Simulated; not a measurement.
Wanted: the native input for a run.

| Item | Value |
| --- | --- |
| Task | band structure |
| Functional | PBEsol |
| Potentials or basis | all-electron LAPW, non-relativistic |
| Cutoff | 238 eV (chosen from the basis error) |
| Basis error allowed | 0.002 eV/atom |
| k mesh | 11 × 11 × 11 |
| Occupations | fermi-dirac, width 0.05 eV |
| Spin | no spin polarisation |

The system is Ge2Mo.

```xyz
3
Lattice="-1.6601 1.6601 4.0932 1.6601 -1.6601 4.0932 1.6601 1.6601 -4.0932" Properties=species:S:1:pos:R:3 pbc="T T T"
Mo    0.0000    0.0000    0.0000
Ge    0.0000    0.0000    2.7697
Ge    0.0000    0.0000    5.4167
```

The cell comes from a database or a generator and needn't be the stable form of this composition.

One way to write it, as run:

input.yaml

```yaml
crystal:
  lattice:
    - [-1.6600964644, 1.6600964644, 4.0931896642]
    - [1.6600964644, -1.6600964644, 4.0931896642]
    - [1.6600964644, 1.6600964644, -4.0931896642]
  atoms:
    - { symbol: Mo, position: [0.0, 0.0, 0.0] }
    - { symbol: Ge, position: [0.33832571, 0.33832571, 0.0] }
    - { symbol: Ge, position: [0.66167429, 0.66167429, 0.0] }
kpoints:
  mp_grid: { grid: [11, 11, 11] }
  band_path:
    path:
      - [0.0, 0.0, 0.0]
      - [-0.5, 0.5, 0.0]
      - [-0.5, 0.5, -0.082245646]
      - [-0.291122823, 0.291122823, -0.291122823]
      - [0.0, 0.0, 0.0]
      - [0.5, 0.5, -0.5]
      - [0.291122823, 0.708877177, -0.708877177]
      - [0.0, 0.5, -0.5]
    npoints: 12
scf:
  occupations: { method: fermi_dirac, width: 0.05 }
hamiltonian:
  xc: pbesol
  pseudopotentials:
    kind: all_electron
    lapw: { basis_error: 0.002 }
    relativity: none
output:
  forces: true
  stress: true
  eigenvalues: true
```

Potentials or basis: all-electron LAPW, non-relativistic.

Launch:

```sh
$ dft run input.yaml --threads 2 --pin off --max-ram 8192MiB --backend cpu --events-out ev --progress --plain --runs-dir out
```

It gave:

```json
{
 "Pressure": "-0.8 GPa",
 "Largest force": "0.094 eV/Å",
 "Band gap along the path": "none (metal or under the smearing width)"
}
```

Caveat: relativity is left out, which matters for the heavier elements.

Run time: 32 s on 2 threads of Arm Neoverse V2, on a shared host, peak memory 0.67 GiB.
